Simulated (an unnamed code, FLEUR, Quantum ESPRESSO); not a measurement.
Fitting the LDA energy curve of LaS

The structure is cubic, space group Fm-3m (No. 225). The conventional cell has a = 5.854 Å, b = 5.854 Å, c = 5.854 Å, α = 90.00°, β = 90.00°, γ = 90.00°. Around La (site symmetry m-3m) lie 6 S at 2.93 Å. S (site symmetry m-3m) is surrounded by 6 La at 2.93 Å.

The cell was scaled at fixed shape and fractions and run with Quantum ESPRESSO, GBRV 1.5 LDA, cutoff 612 eV; LDA, k mesh 8 × 8 × 8 on the cell of 2 atoms, fermi-dirac occupations of 0.05 eV, no spin polarisation, no spin-orbit coupling. Energies are those that the program minimises, any entropy of the smearing included. For a metal such a mesh isn't converged to the digits shown.

| V (Å³/atom) | energy over the lowest row (meV/atom) |
| --- | --- |
| 23.5720 | 2.53 |
| 24.0735 | 0.00 |
| 24.5750 | 3.65 |
| 25.0766 | 12.80 |
| 25.5781 | ? |
| 26.0796 | 45.26 |
| 26.5812 | 67.51 |

Task: Fit the third-order Birch-Murnaghan form, give V0, B0 and B′, and predict the energy left open.

Result: With y = (V0/V)^(2/3), E = E0 + (9 V0 B0/16) [(y - 1)³ B′ + (y - 1)² (6 - 4y)]. Least squares through the rows shown give V0 = 24.0187 Å³/atom, E0 = -0.04 meV, B0 = 95.86 GPa (1 eV/Å³ = 160.218 GPa) and B′ = 4.66, with a largest miss of 0.01 meV. At V = 25.5781 the form with these constants gives 26.86 meV; the run gave 26.83 meV an atom. Other set-ups at this level, from all their volumes (Å³/atom, GPa): FLEUR, all-electron, FLAPW: V0 23.997, B0 95.22; the unnamed code, all-electron LAPW, scalar-relativistic: V0 24.010, B0 95.07. Measured volume: 25.05 Å³/atom (arxiv:cond-mat/0701778), so the fit lies -4.1 % from it. The runs are for a static lattice.

Wall time of the runs with 2 atoms in the input, where recorded: LDA equation of state in the unnamed code, 24 s on 2 threads of Arm Neoverse V1. Each time covers all that its run computed. The hosts were shared, so the times are rough. The unnamed code was a development build. Quantum ESPRESSO was version 7.5.
